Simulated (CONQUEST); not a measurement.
# CdO (Monteponite) under changes of volume

One of the cells (12.970 Å³/atom); the others are scaled copies at fixed shape and fractional positions:

```
Cd O
1.0
     3.32269    0.00000    0.00000
     0.00000    3.32269    0.00000
     0.00000    0.00000    4.69900
Cd O
2 2
Cartesian
  0.0000 0.0000 0.0000
  1.6613 1.6613 2.3495
  0.0000 0.0000 2.3495
  1.6613 1.6613 0.0000
```

```yaml
Program: CONQUEST 1.3
Functional: PBE
Potentials_or_basis: PseudoDojo NC PBE, DZP, grid of 36 × 36 × 60 points
k_mesh: 8 × 8 × 6
Occupations: fermi-dirac, width 0.05 eV
Spin: no spin polarisation
```

```tsv
volume (Å³/atom)	energy over the lowest point (meV/atom)	pressure (GPa)
12.191	?	?
12.451	56.67	15.5
12.710	34.61	11.6
12.970	18.74	8.2
13.488	1.99	2.4
13.748	0.00	-0.2
```

Task: What does the run at 12.191 Å³/atom give?

Result: Energy over the lowest point 84.54 meV/atom; pressure 19.3 GPa.

Worked out: A Birch-Murnaghan fit of order 3 (a polynomial in V^(-2/3)) to the other rows has its minimum at 13.76 Å³/atom, just outside them, with B0 = V·E''(V) = 113 GPa and B' = 6.5. It gives 85.72 meV/atom at 12.191 Å³/atom, against the run's 84.54, and -dE/dV = 20.3 GPa, against 19.3.

Energies are extrapolated to zero smearing.

Caveats: the basis of atomic orbitals isn't converged, which shifts pressures, moduli and gaps; the run breaks the cell's symmetry a little (some runs).

Run times: 6 timed runs behind this (PBE equation of state) took 80 to 85 s of wall time each (median 82 s), on one thread of Intel Xeon 6975P-C (Granite Rapids). Launch command: `Conquest`. The hosts were shared with other jobs, which can slow a run.
